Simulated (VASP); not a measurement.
A run of VASP 6.6.1 is set up as follows.

File INCAR:

```
PREC = Accurate
ENCUT = 600
EDIFF = 1E-7
ISMEAR = 1
SIGMA = 0.1
LREAL = False
LASPH = True
NELM = 80
ALGO = Normal
ISIF = 3
LWAVE = False
LCHARG = False
GGA = PS
IBRION = 2
NSW = 90
EDIFFG = -0.005
KPAR = 4
```

File KPOINTS:

```
regular mesh
0
Gamma
  6 6 6
```

The input POSCAR:

```
Nb4GaSe8                                
1.0
    0.0000000000      5.1825411359      5.1825411359
    5.1825411359     -0.0000000000      5.1825411359
    5.1825411359      5.1825411359     -0.0000000000
  Nb              Ga              Se            
     4     1     8
Direct
     0.3969767219150366    0.3969767219150366    0.3969767219150366
     0.8090698342548973    0.3969767219150366    0.3969767219150366
     0.3969767219150366    0.3969767219150366    0.8090698342548973
     0.3969767219150366    0.8090698342548973    0.3969767219150366
     0.0000000000000000    0.0000000000000000    0.0000000000000000
     0.6359603211094794    0.6359603211094794    0.6359603211094794
     0.0921190366715621    0.6359603211094794    0.6359603211094794
     0.6359603211094794    0.6359603211094794    0.0921190366715621
     0.6359603211094794    0.0921190366715621    0.6359603211094794
     0.1353381375389973    0.1353381375389973    0.1353381375389973
     0.5939855873830082    0.1353381375389973    0.1353381375389973
     0.1353381375389973    0.1353381375389973    0.5939855873830082
     0.1353381375389973    0.5939855873830082    0.1353381375389973
```

Potentials or basis: VASP PAW PBE potentials, release 64 (Nb_sv, Ga_d, Se).

Command:

```bash
$ cat potpaw_PBE.64/Nb_sv/POTCAR potpaw_PBE.64/Ga_d/POTCAR potpaw_PBE.64/Se/POTCAR > POTCAR
$ mpirun -np 4 vasp_std > vasp.out
```

Question: Predict the band gap on the k mesh.

Answer: None (metal or under the smearing width).

Final structure:
```xyz
13
Lattice="0.0000 5.1826 5.1826 5.1826 0.0000 5.1826 5.1826 5.1826 0.0000" Properties=species:S:1:pos:R:3 pbc="T T T"
Nb    4.1150    4.1150    4.1150
Nb    4.1150    6.2503    6.2503
Nb    6.2503    6.2503    4.1150
Nb    6.2503    4.1150    6.2503
Ga    5.1826    5.1826   10.3653
Se    6.5921    6.5921    6.5921
Se    6.5921    3.7732    3.7732
Se    3.7732    3.7732    6.5921
Se    3.7732    6.5921    3.7732
Se    1.4028    1.4028    1.4028
Se    1.4028    3.7799    3.7799
Se    3.7799    3.7799    1.4028
Se    3.7799    1.4028    3.7799
```

Run time: the PBEsol cell relaxation behind this (13 atoms in its input) needed 3.3 min of wall time on 4 MPI ranks of AMD EPYC 9R45 (Zen 5). The host was shared, so the time is rough.
